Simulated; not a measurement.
# Na: the effect of functional

Na:

```
Na
1.0
    -2.14100    2.14100    2.14100
     2.14100   -2.14100    2.14100
     2.14100    2.14100   -2.14100
Na
1
Cartesian
  0.0000 0.0000 0.0000
```

Alike in all runs:

| Property | Result |
| --- | --- |
| Program | unnamed code |
| Task | band structure |
| Potentials or basis | all-electron LAPW, scalar-relativistic |
| Cutoff | 75 eV (chosen from the basis error) |
| Basis error allowed | 0.001 eV/atom |
| k mesh | 9 × 9 × 9 |
| Occupations | fermi-dirac, width 0.05 eV |
| Spin | no spin polarisation |

Q: One run gave: pressure -1.1 GPa. Which functional did it use?
A. PBEsol
B. LDA
C. r2SCAN

A: B.

| functional | pressure (GPa) |
| --- | --- |
| PBEsol | -0.5 |
| LDA | -1.1 |
| r2SCAN | -0.3 |

Runs at the PBE level aren't shown here.

Run times: 3 timed runs behind this needed 1.1 to 1.5 s of wall time each, on one thread of Intel Xeon Platinum 8488C (Sapphire Rapids). The hosts were shared, so the times are rough. The program was a development build.
